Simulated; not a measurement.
**A change and its effect: In₂Pt (Fm-3m)**

```
CELL_PARAMETERS angstrom
0.00000 3.18637 3.18637
3.18637 0.00000 3.18637
3.18637 3.18637 0.00000
ATOMIC_POSITIONS crystal
In 0.25000 0.25000 0.25000
In 0.75000 0.75000 0.75000
Pt 0.00000 0.00000 0.00000
```

Unless marked otherwise, the numbers come from PBEsol, all-electron LAPW, scalar-relativistic. k mesh 10×10×10, fine mesh 12×12×12, Fermi-Dirac smearing of 0.080 eV, basis error target 1 meV/atom. The cell was relaxed by PAW under this functional. The structure is one entry of a database and needn't be the stable phase.

With these settings the run gives ħω_p,x = 7.96 eV and N(E_F) = 1.15 states/eV/cell.

Problem. The run is repeated in the same cell with hamiltonian.xc from pbesol to r2scan. What moves, and by how much?

Solution. plasma energy: +2.74 %; density of states: -5.31 %. The cell isn't relaxed anew, and its pressure at the new settings is 1.7 GPa; in its own relaxed cell the change can differ in size and sign.

Keep in mind: no spin-orbit coupling on heavy atoms; these sums move with the mesh, by several per cent and more for small sheets; filled d bands lie too high at this level, so their transitions start too early.

Run times: of two timed runs behind this (inputs of 3 atoms), the shorter took 67 s of wall time and the longer 72 s, on 2 threads of AMD EPYC 7R13 (Zen 3). Of these: PBEsol band structure, 67 s. The hosts were shared with other jobs. The program was a development build.
